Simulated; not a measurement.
Input for the program (plane-wave DFT, PAW):

```yaml
crystal:
  lattice:
    - [2.9164449602, 0.0, 0.0]
    - [-1.4582224801, 2.5257154243, 0.0]
    - [0.0, 0.0, 24.8839868243]
  atoms:
    - { symbol: C, position: [0.3333333333, 0.6666666667, 0.3013986486] }
    - { symbol: Mo, position: [0.0, 0.0, 0.3581418918] }
    - { symbol: C, position: [0.3333333333, 0.6666666667, 0.4148851351] }
    - { symbol: Mo, position: [0.0, 0.0, 0.4716283784] }
    - { symbol: C, position: [0.3333333333, 0.6666666667, 0.5283716216] }
    - { symbol: Mo, position: [0.0, 0.0, 0.5851148649] }
    - { symbol: C, position: [0.3333333333, 0.6666666667, 0.6418581082] }
    - { symbol: Mo, position: [0.0, 0.0, 0.6986013514] }
basis:
  ecutwfc: 420
kpoints:
  mp_grid: { grid: [12, 12, 1] }
hamiltonian:
  xc: pbe
scf:
  occupations: { method: gaussian, width: 0.1 }
output:
  forces: true
  stress: true
  eigenvalues: true
  write_density: true
  write_potential: true
  elf: true
  volumetric_format: npy
efield:
  axis: 3
  dipole_correction: true
  ramp_width: 0.04
```

Launched with
```bash
dft run input.yaml --threads 1 --pin off --max-ram 3072MiB --backend cpu --events-out ev --progress --plain --runs-dir out
```

Theory: DFT PBE, scalar-relativistic, plane waves, PAW.

From the run's log, abridged:

```
Pseudopotentials: kind: paw
Pseudopotential: C, paw, valence charge 4, recommended cutoff 420 eV (normal)
Pseudopotential: Mo, paw, valence charge 14, recommended cutoff 420 eV (normal)
Functional definition: PBE
Crystal: 8 atoms, lattice volume = 183.298 Å³
Basis set: ecut = 420 eV, 3551 PW (Γ), exchange–correlation on 40×40×360 points (8 copies of the dense FFT grid, shifted against one another)
Bands: 44, of which v1, the nominal top of the filled ones, is band 36 counted from 1 (35 counted from 0)
Symmetry: 6 space group operations
Space group: P3m1 (ITA 156), of the structure as read, at distance tolerance 5.7e-5 Å
k-points: 19 of 144 (time reversal used)
Initial density: superposition of atomic densities (neutral atoms: chi_scale 0, normalization atom), corrected by the library's trained network
Initial wavefunctions: pseudopotential atomic-orbital guess
Functional: x = pbe(κ = 0.804, μ = 0.21951497), c = pbe(β = 0.06672455)
SCF iter   1: F=—  HF=-20823.991168 eV  |F-HF|=—  |Δ(HF+E_count)|=         —  Δρ=1.69e-2  dr2=4.50e0  ethr=1.77e-3  p=0.111 e·Å  D=1.09e-1 V/Å  ΔV_dip=-2.71 eV  dr2_dipole=2.48e0  V_vac-E_F(+/−)=4.56/7.28 eV  ⟨swp⟩=8.5  Hψ=4350  notcnv=0
efield: sawtooth ramp at fractional position 0.9800 (placed from the atoms, in the widest stretch of the axis that holds none; the zero of the levels goes with the place), width 0.0400; the density the first Hamiltonian is built on has a dipole p = 0.111 e·Å; the dipole correction subtracts the counter field D = 1.09e-1 V/Å, which shifts the + side's vacuum level by -2.71 eV against the − side's; the planar-averaged density in the ramp window peaks in size at 1.2e-4 e/Å³
SCF iter   2: F=—  HF=-20823.918674 eV  |F-HF|=—  |Δ(HF+E_count)|=   7.25e-2  Δρ=1.13e-2  dr2=4.79e-1  ethr=1.77e-3  p=0.055 e·Å  D=5.38e-2 V/Å  ΔV_dip=-1.34 eV  dr2_dipole=2.65e-2  V_vac-E_F(+/−)=4.44/5.78 eV  ⟨swp⟩=2.6  Hψ=1216  notcnv=0  defer=42
SCF iter   3: F=—  HF=-20823.872144 eV  |F-HF|=—  |Δ(HF+E_count)|=   4.65e-2  Δρ=3.05e-3  dr2=5.39e-2  ethr=6.65e-4  p=0.069 e·Å  D=6.77e-2 V/Å  ΔV_dip=-1.69 eV  dr2_dipole=1.97e-2  V_vac-E_F(+/−)=4.68/6.36 eV  ⟨swp⟩=2.3  Hψ=1187  notcnv=0  defer=45
SCF iter   4: F=—  HF=-20823.868552 eV  |F-HF|=—  |Δ(HF+E_count)|=   3.59e-3  Δρ=1.20e-3  dr2=1.03e-2  ethr=7.49e-5  p=0.065 e·Å  D=6.46e-2 V/Å  ΔV_dip=-1.61 eV  dr2_dipole=7.56e-4  V_vac-E_F(+/−)=4.69/6.29 eV  ⟨swp⟩=2.2  Hψ=1116  notcnv=0  defer=44
SCF iter   5: F=—  HF=-20823.867640 eV  |F-HF|=—  |Δ(HF+E_count)|=   9.12e-4  Δρ=2.15e-4  dr2=3.34e-4  ethr=1.43e-5  p=0.065 e·Å  D=6.45e-2 V/Å  ΔV_dip=-1.61 eV  dr2_dipole=1.30e-4  V_vac-E_F(+/−)=4.66/6.27 eV  ⟨swp⟩=1.9  Hψ=1055  notcnv=0  defer=43
SCF iter   6: F=—  HF=-20823.867676 eV  |F-HF|=—  |Δ(HF+E_count)|=   3.59e-5  Δρ=6.35e-5  dr2=1.05e-5  ethr=4.65e-7  p=0.065 e·Å  D=6.43e-2 V/Å  ΔV_dip=-1.60 eV  dr2_dipole=5.10e-7  V_vac-E_F(+/−)=4.67/6.27 eV  ⟨swp⟩=2.0  Hψ=1166  notcnv=0  defer=42
SCF iter   7: F=—  HF=-20823.867758 eV  |F-HF|=—  |Δ(HF+E_count)|=   8.28e-5  Δρ=1.84e-5  dr2=8.40e-7  ethr=1.45e-8  p=0.065 e·Å  D=6.44e-2 V/Å  ΔV_dip=-1.60 eV  dr2_dipole=2.71e-7  V_vac-E_F(+/−)=4.67/6.27 eV  ⟨swp⟩=3.1  Hψ=1641  notcnv=0  defer=33
SCF iter   8: F=—  HF=-20823.867759 eV  |F-HF|=—  |Δ(HF+E_count)|=   7.06e-7  Δρ=6.03e-6  dr2=1.63e-7  ethr=1.39e-10  p=0.065 e·Å  D=6.44e-2 V/Å  ΔV_dip=-1.60 eV  dr2_dipole=7.55e-9  V_vac-E_F(+/−)=4.67/6.27 eV  ⟨swp⟩=20.5  Hψ=8104  notcnv=0
SCF iter   9: F=-20823.867759 eV  HF=-20823.867759 eV  |F-HF|=1.99e-8  |Δ(HF+E_count)|=   3.28e-8  Δρ=1.54e-6  dr2=6.61e-9  ethr=1.39e-10  p=0.065 e·Å  D=6.44e-2 V/Å  ΔV_dip=-1.60 eV  dr2_dipole=1.43e-10  V_vac-E_F(+/−)=4.67/6.27 eV  ⟨swp⟩=11.1  Hψ=6446  notcnv=0
SCF 1 converged in 9 iterations: F = -20823.867759 eV  dr2 = 6.61e-9
WARN: The input density's exchange-correlation potential varies sharply where the density is thin. Do not read a vacuum level from v_tot or v_xc, or from such a field of the output density. On a cell that repeats whose density bears no net charge and no dipole along the vacuum's axis use v_es (v_loc + v_h of the components); under efield.dipole_correction with no amplitude use v_es + v_field, which holds any external_charges[].barrier, or the levels of the report's work_function block, which leave it out; under a non-zero efield.amplitude the vacuum is tilted and has no level; on a cell that repeats and bears such a dipole with no correction it is tilted too, and efield.dipole_correction wit ...
SCF converged after 9 iterations
Free energy (F): -20823.867759 eV
Harris-Foulkes:  -20823.867759 eV  (|F-HF|=1.99e-8)
Internal energy: -20823.847952 eV  (E = F + TS)
E sigma→0 (E₀):  -20823.857856 eV
Entropy (-TS):   -0.019807 eV (-2.476 meV/atom)
Fermi energy:    5.727610 eV
Dipole field:    D = 0.064414 V/Å  (p = 0.065249 e·Å, saw-weighted, corrected)
Work function:   Φ+ = 4.6668 eV   Φ− = 6.2697 eV
Levels:          The Fermi level and band energies are counted from a zero that moves with the ramp; work functions are not
--- Per-component energies (eV) ---
  E_band       = -1092.934596
  E_kinetic    = 2105.249132
  E_local      = -83229.481006  (includes V_loc(G=0)·N_el)
  E_nonlocal   = 673.594535
  E_hartree    = 40553.103840
  E_xc         = -923.404025
  E_vxc        = -1150.718097  (∫ρ·V_xc dr)
  E_paw        = -13197.147560  (= ΣΔE_a)
  E_vpaw       = -595.984271  (= ΣTr[D̂ρ^β])
  E_aug_tail   = 0.000208  (compensation charges beyond the density's cutoff)
  E_efield     = 0.002101  (sawtooth field / dipole correction)
  E_vefield    = -1.814833  (∫n·V_field dr)
  E_ewald      = 33194.234823
  E_smearing   = -0.019807  (= −TS)
--- Forces (eV/Å), atoms counted from 1 ---
  atom   1  C      0.00000000     0.00000000     4.25820816
  atom   2  Mo     0.00000000     0.00000000    -5.08247956
  atom   3  C      0.00000000     0.00000000     0.96121378
  atom   4  Mo     0.00000000     0.00000000    -0.50350836
  atom   5  C      0.00000000     0.00000000     0.28333825
  atom   6  Mo     0.00000000     0.00000000     0.16660969
  atom   7  C      0.00000000     0.00000000     1.00505635
  atom   8  Mo     0.00000000     0.00000000    -1.08837657
--- Stress (GPa, compression-positive) ---
       -2.723523       0.000000       0.000000
        0.000000      -2.723523       0.000000
        0.000000       0.000000      -5.297959
  P = ⅓ Tr σ = -3.5817 GPa (-35.817 kbar)
--- Band table (eV; the first three rows and the last of 19) ---
  k-point 0: bands = ["-55.4324", "-55.3148", "-55.2001", "-55.0301", "-29.8775", "-29.5430", "-29.3342", "-29.1036", "-29.1036", "-29.0353", "-28.9113", "-28.9113", "-28.8799", "-28.8799", "-28.7258", "-28.7258", "-7.2140", "-6.4162", "-5.2741", "-4.0069", "-0.8818", "0.4359", "1.5779", "1.9159", "2.6577", "2.6577", "3.0788", "3.0788", "3.5191", "3.5191", "4.5030", "4.5030", "5.0608", "5.1584", "5.1584", "5.7707", "5.7707", "6.1399", "6.4743", "6.8518", "6.8518", "7.3480", "7.7707", "7.7707"]
  k-point 1: bands = ["-55.4251", "-55.3079", "-55.1929", "-55.0228", "-29.8659", "-29.5330", "-29.3253", "-29.1614", "-29.1165", "-29.0264", "-28.9645", "-28.9373", "-28.9234", "-28.8927", "-28.7834", "-28.7386", "-7.0673", "-6.2985", "-5.2158", "-3.9942", "-0.7201", "0.5445", "1.6793", "1.9709", "2.4646", "2.7942", "2.8206", "3.1524", "3.3148", "3.4394", "4.2832", "4.5405", "4.8153", "5.0042", "5.3049", "5.3397", "5.5951", "5.7742", "6.4044", "6.7831", "6.8487", "7.7125", "8.0531", "8.3748"]
  k-point 2: bands = ["-55.4051", "-55.2890", "-55.1729", "-55.0028", "-29.8340", "-29.5059", "-29.3174", "-29.3008", "-29.1517", "-29.1084", "-29.0920", "-29.0023", "-28.9565", "-28.9381", "-28.9277", "-28.7736", "-6.6588", "-5.9818", "-5.0849", "-3.9458", "-0.3148", "0.7696", "1.5506", "1.7678", "2.3948", "2.5829", "2.8868", "3.0492", "3.1751", "3.3455", "3.8317", "4.3142", "4.4660", "4.6458", "4.6798", "5.0392", "5.7919", "6.0000", "6.5050", "6.6872", "6.9362", "7.5693", "8.8662", "8.9697"]
  k-point 18: bands = ["-55.3084", "-55.1978", "-55.0765", "-54.9059", "-29.7125", "-29.6780", "-29.6493", "-29.4857", "-29.4610", "-29.4323", "-29.4207", "-29.3704", "-29.3308", "-29.2671", "-29.1803", "-28.8836", "-4.7977", "-4.5166", "-4.2521", "-2.9217", "-0.8075", "-0.0216", "0.6467", "0.9206", "1.0231", "1.4302", "1.8438", "2.1259", "2.6395", "3.4207", "4.6349", "4.7742", "4.9482", "4.9655", "5.0349", "5.1826", "5.5612", "7.0687", "7.5142", "7.9373", "8.4324", "8.9177", "8.9846", "9.0749"]
```

The run converged.

Wall time of the runs: PBE single point (8 atoms), 24 s; PBE cell relaxation (2 atoms), 55 s. They ran on one thread (processor not recorded). The times give a sense of scale, and aren't a controlled comparison. The program was a development build.
